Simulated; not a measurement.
input.yaml

```yaml
crystal:
  lattice:
    - [0.0, -3.1860259471, 0.0]
    - [3.1860259471, 0.0, 0.0]
    - [-1.5930129735, 1.5930129735, 6.7585816567]
  atoms:
    - { symbol: Hf, position: [0.0, 0.0, 0.0] }
    - { symbol: Hf, position: [0.6666666667, 0.6666666667, 0.3333333333] }
    - { symbol: "N", position: [0.1666666667, 0.1666666667, 0.3333333333] }
    - { symbol: "N", position: [0.5, 0.5, 0.0] }
    - { symbol: Nb, position: [0.3333333333, 0.3333333333, 0.6666666667] }
    - { symbol: "N", position: [0.8333333333, 0.8333333333, 0.6666666667] }
basis:
  ecutwfc: 420
kpoints:
  mp_grid: { grid: [12, 12, 12] }
hamiltonian:
  xc: pbe
scf:
  occupations: { method: gaussian, width: 0.1 }
output:
  forces: true
  stress: true
  eigenvalues: true
  populations: true
relax:
  adjacent_minimum: "off"
  f_tol: 0.01
  max_steps: 45
  cell: { stress_tol: 0.05 }
```

Run as
```bash
dft run input.yaml --threads 2 --pin off --max-ram 5120MiB --backend cpu --events-out ev --progress --plain --runs-dir out
```

All numbers below come from an electronic-structure code, DFT PBE, scalar-relativistic, plane waves, PAW.

From the run's log, abridged (final results; tables in files aren't shown):

```
SCF 7 converged in 7 iterations: F = -37155.699805 eV  dr2 = 6.22e-12
SCF converged after 7 iterations
Free energy (F): -37155.699805 eV
Harris-Foulkes:  -37155.699805 eV  (|F-HF|=2.18e-11)
Internal energy: -37155.687898 eV  (E = F + TS)
E sigma→0 (E₀):  -37155.693852 eV
Entropy (-TS):   -0.011907 eV (-1.984 meV/atom)
Fermi energy:    22.185326 eV
--- Per-component energies (eV) ---
  E_band       = 282.662418
  E_kinetic    = 1638.065742
  E_local      = -11104.941091  (includes V_loc(G=0)·N_el)
  E_nonlocal   = -2232.194716
  E_hartree    = 5139.170026
  E_xc         = -959.435143
  E_vxc        = -979.795491  (∫ρ·V_xc dr)
  E_paw        = -17309.598087  (= ΣΔE_a)
  E_vpaw       = 2683.187528  (= ΣTr[D̂ρ^β])
  E_aug_tail   = 0.000295  (compensation charges beyond the density's cutoff)
  E_ewald      = -12326.754925
  E_smearing   = -0.011907  (= −TS)
--- Forces (eV/Å), atoms counted from 1 ---
  atom   1  Hf     0.00000000     0.00000000     0.00028146
  atom   2  Hf     0.00000000     0.00000000    -0.00028146
  atom   3  N      0.00000000     0.00000000    -0.00045870
  atom   4  N      0.00000000     0.00000000     0.00045870
  atom   5  Nb     0.00000000     0.00000000     0.00000000
  atom   6  N      0.00000000     0.00000000     0.00000000
--- Stress (GPa, compression-positive) ---
       -0.011844       0.000000       0.000000
        0.000000      -0.011844       0.000000
        0.000000       0.000000       0.041517
  P = ⅓ Tr σ = 0.0059 GPa (0.059 kbar)
--- Band table (eV; the first three rows and the last of 163) ---
  k-point 0: bands = ["-40.5773", "-40.5544", "-33.8431", "-10.0671", "-9.8588", "-9.8588", "-9.6111", "-9.1836", "-9.1836", "-9.1568", "-9.0713", "-9.0713", "4.8517", "5.9464", "6.1056", "9.4928", "9.4928", "9.4978", "9.5142", "9.5142", "9.5164", "9.5404", "9.5463", "9.5530", "9.5530", "9.5658", "9.5677", "9.5728", "9.5728", "15.5230", "15.6101", "18.1783", "18.1783", "18.2327", "18.4344", "18.4344", "19.2317", "19.2672", "19.3847", "19.3847", "21.1703", "21.1703", "21.4199", "22.6635", "23.1216", "24.2516", "25.1576", "25.5452"]
  k-point 1: bands = ["-40.5773", "-40.5545", "-33.8431", "-10.0697", "-9.8590", "-9.8590", "-9.6023", "-9.1823", "-9.1823", "-9.1634", "-9.0725", "-9.0725", "4.8733", "5.9328", "6.0940", "9.4929", "9.4929", "9.4979", "9.5142", "9.5142", "9.5163", "9.5406", "9.5463", "9.5528", "9.5528", "9.5635", "9.5676", "9.5730", "9.5730", "15.4146", "15.7899", "18.1722", "18.1722", "18.2103", "18.4468", "18.4468", "19.0608", "19.3164", "19.3451", "19.3451", "21.2401", "21.2401", "21.3832", "22.6657", "23.2581", "24.3176", "25.1245", "25.5774"]
  k-point 2: bands = ["-40.5772", "-40.5545", "-33.8431", "-10.0767", "-9.8594", "-9.8594", "-9.5774", "-9.1825", "-9.1785", "-9.1785", "-9.0758", "-9.0758", "4.9366", "5.8943", "6.0591", "9.4931", "9.4931", "9.4984", "9.5142", "9.5142", "9.5159", "9.5409", "9.5464", "9.5522", "9.5522", "9.5571", "9.5675", "9.5734", "9.5734", "15.3644", "16.0462", "18.1557", "18.1585", "18.1585", "18.4782", "18.4782", "18.6337", "19.2461", "19.2461", "19.4505", "21.2769", "21.4266", "21.4266", "22.6720", "23.5358", "24.5458", "25.0517", "25.4810"]
  k-point 162: bands = ["-40.5240", "-40.5239", "-33.7770", "-10.2398", "-10.2398", "-9.8712", "-9.5894", "-9.5894", "-9.4370", "-9.4370", "-9.3631", "-9.3318", "5.7791", "6.1177", "6.4255", "9.5162", "9.5162", "9.5164", "9.5209", "9.5209", "9.5280", "9.5421", "9.5539", "9.5539", "9.5559", "9.5559", "9.5685", "9.5686", "9.5973", "16.0658", "16.5248", "16.5248", "16.7001", "16.7001", "17.5661", "17.5661", "17.7869", "17.8539", "19.4749", "19.4749", "23.2482", "23.2482", "24.8179", "24.9559", "24.9752", "26.1484", "26.1484", "27.6245"]
--- Relaxed structure (6 steps of the walk, 6 accepted, 1 SCFs on fresh bases) ---
  F+E_penalty+E_count = -37155.69980526 eV   max|allowed force component| = 4.587e-4 eV/Å   (the final SCF, on the basis selected at the relaxed cell)
  cell:  # Å, volume = 68.9902 Å³
    - [0.0, -3.18587820, 0.0]
    - [3.18587820, 0.0, 0.0]
    - [-1.59293910, 1.59293910, 6.79718061]
  atoms:
    - { symbol: Hf, position: [-0.00734567, -0.00734567, -0.01469135] }
    - { symbol: Hf, position: [0.67401234, 0.67401234, 0.34802468] }
    - { symbol: N, position: [0.16266794, 0.16266794, 0.32533589] }
    - { symbol: N, position: [0.50399871, 0.50399871, 0.00799743] }
    - { symbol: Nb, position: [0.33333333, 0.33333333, 0.66666666] }
    - { symbol: N, position: [0.83333333, 0.83333333, 0.66666666] }
--- Löwdin populations: 6 sites ---
  site symbol q [e]
     0     Hf     25.2127
     1     Hf     25.2127
     2      N      5.6946
     3      N      5.6946
     4     Nb     12.3956
     5      N      5.6156
  spilling = 0.002178 (of n_electrons = 80.000000)
```

The relaxation met its thresholds.

Time: 71 s on 2 threads of Intel(R) Xeon(R) Platinum 8488C (Sapphire Rapids), with other jobs on the host, peak memory 0.75 GiB.

Spin–orbit coupling is left out, which can shift energies with elements as heavy as these.